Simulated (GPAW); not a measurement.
Fe3Ge:

```
CELL_PARAMETERS angstrom
0.00000 2.87559 2.87559
2.87559 0.00000 2.87559
2.87559 2.87559 0.00000
ATOMIC_POSITIONS crystal
Ge 0.00000 0.00000 0.00000
Fe 0.75000 0.75000 0.75000
Fe 0.25000 0.25000 0.25000
Fe 0.50000 0.50000 0.50000
```

The cell comes from a database or a generator and needn't be the stable form of this composition.

Base run:

* Program: GPAW 26.7.0
* Functional: PBEsol
* Potentials or basis: PAW data sets generated in the run's folder for this functional
* Cutoff: 600 eV
* Basis: pw
* k mesh: 8 × 8 × 8
* Occupations: fermi-dirac, width 0.05 eV
* Spin: collinear spin, ferromagnetic start
* Starting moments: [0.0, 3.0, 3.0, 3.0] μB
* Hubbard terms: Fe d U = 8 eV

Its results: pressure 31.3 GPa; net moment 9.62 μB per cell; site moments Ge -0.01; Fe +3.54, +3.09 μB.

Q: The run is repeated on the same cell with these changes: hubbard terms from Fe d U = 8 eV to Fe d U = 3 eV. What comes out?

A: Pressure 9.7 GPa; net moment 8.23 μB per cell; site moments Ge -0.05; Fe +2.83, +2.84 μB.

Caveats: the U is typed as a test and isn't derived for this compound; the pressure on the cell as given is tens of GPa (some runs).

Not every run made on this cell is shown here.

Time and hardware: of two timed runs behind this (PBEsol+U band structure; inputs of 4 atoms), the shorter took 4.3 min of wall time and the longer 4.6 min, on one thread of Arm Neoverse V1. The hosts were shared with other jobs.
